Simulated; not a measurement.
## BiPd: the effect of target pressure

BiPd:

```
Bi Pd
1.0
     4.23000    0.00000    0.00000
    -2.11500    3.66329    0.00000
     0.00000    0.00000    5.69000
Bi Pd
2 2
Direct
  0.66667 0.33333 0.75000
  0.33333 0.66667 0.25000
  0.00000 0.00000 0.50000
  0.00000 0.00000 0.00000
```

Measurements of this composition are mostly on another form, of space group No. 4.

Alike in all runs:

```yaml
Program: an electronic-structure code
Task: relaxation of cell and atoms
Functional: PBEsol
Potentials_or_basis: built-in PAW
Cutoff: "420 eV (not typed: the program's choice for these potentials)"
k_mesh: 7 × 7 × 5
Occupations: fermi-dirac, width 0.05 eV
Spin: no spin polarisation
```

Each run relaxes the cell or the atoms first.

```csv
target pressure,relaxed volume (Å³/atom)
0 GPa,22.13
2 GPa,21.73
5 GPa,?
10 GPa,20.48
20 GPa,19.33
30 GPa,18.45
```

Q: What does the run with target pressure 5 GPa give?

A: Relaxed volume 21.21 Å³/atom.

Worked out: In Murnaghan's law V^(-B') rises as a straight line in P. The other rows fit best with B' = 4.3, V0 = 22.13 Å³/atom and B0 = 109 GPa, which gives 21.22 Å³/atom at 5 GPa, against the run's 21.21.

Caveats: the plane-wave basis is chosen anew once the cell has moved, so the energies of steps on either side of that aren't comparable; the PAW data sets come from PBE, with cores solved anew for the run's functional, which leaves a small shift of forces and pressure; the volume moved by over 15 % (some runs).

Time and hardware: 6 timed runs behind this (PBEsol cell relaxation; inputs of 4 atoms) took 9.9 to 14 s of wall time each (median 11 s), on 2 threads of AMD EPYC 7R43 (Zen 3). Launch command: `dft run input.yaml --threads 2 --pin off --max-ram 5632MiB --backend cpu --events-out ev --progress --plain --runs-dir out`. The hosts were shared, and the program was a development build.
